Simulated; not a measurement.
**How much do the gradients of K₂SnH₆O₆ depend on the method?**

Cell: a Materials Project structure (computed, not necessarily an observed phase), taken as it stands.

```cif
data_K2SnH6O6
_symmetry_space_group_name_H-M 'R-3:H'
_symmetry_Int_Tables_number 148
_cell_length_a 6.6802
_cell_length_b 6.6802
_cell_length_c 12.6936
_cell_angle_alpha 90.000
_cell_angle_beta 90.000
_cell_angle_gamma 120.000
loop_
_atom_site_label
_atom_site_type_symbol
_atom_site_symmetry_multiplicity
_atom_site_Wyckoff_symbol
_atom_site_fract_x
_atom_site_fract_y
_atom_site_fract_z
K K 6 c 0.0000 0.0000 0.2908
Sn Sn 3 a 0.0000 0.0000 0.0000
H H 18 f 0.3399 0.2295 0.4710
O O 18 f 0.3743 0.1278 0.4272
```

One atom of each set is listed; the run and its k-mesh use a cell of 15 atoms with edges of 5.73, 5.73, 5.73 Å.

First run. Method: Kohn–Sham DFT, PBE, plane waves and PAW, scalar-relativistic, 420 eV cutoff, Γ-centred 4×4×4 k-points, Fermi–Dirac smearing 0.02 eV.

```
site  V_zz (10²¹ V/m²)     η
   K             -0.64  0.00
  Sn             -2.41  0.00
   H              3.39  0.04
   O             10.39  0.94
```

Second run. The same atoms and settings, except that the functional is r2SCAN and the cutoff is 500 eV.

Question: Given the first result, estimate the second.

Answer: 

```
site   V_zz     η  change of V_zz
   K  -0.70  0.00           -0.06
  Sn  -2.10  0.00           +0.31
   H   3.30  0.04           -0.09
   O  10.80  0.90           +0.41
```

The largest change of V_zz is on O, from 10.39 to 10.80. In per cent, |V_zz| changes by +9 on K, -13 on Sn, -2 on H, +4 on O (all sites that start above 0.5). Isomer shifts (Sn against SnO₂, from the density at the nucleus and a line fitted to measured compounds for each functional; the lines scatter by about 0.1 mm/s, so smaller changes between functionals mean little): Sn 0.13 → 0.13 mm/s.

Without spin–orbit coupling (the program notes it for Sn) the gradients can shift by some per cent, and by up to a factor of two, as the program warns.
For the second run: The largest force is 0.5 eV/Å, so the atoms aren't at the calculated equilibrium and relaxing them would move these values. With these PAW files V_zz is typically within 2 to 3 % of all-electron values, but misses above 10 % occur on Sn.

Run times: of two timed runs behind this (inputs of 15 atoms), the shorter took 8.1 s of wall time and the longer 17 s, on one thread of Intel Xeon Platinum 8488C (Sapphire Rapids). Launch command: `dft run input.yaml --threads 1 --pin off --max-ram 2560MiB --backend cpu --events-out ev --progress --plain --runs-dir out`. The hosts were shared with other jobs. The program was a development build.
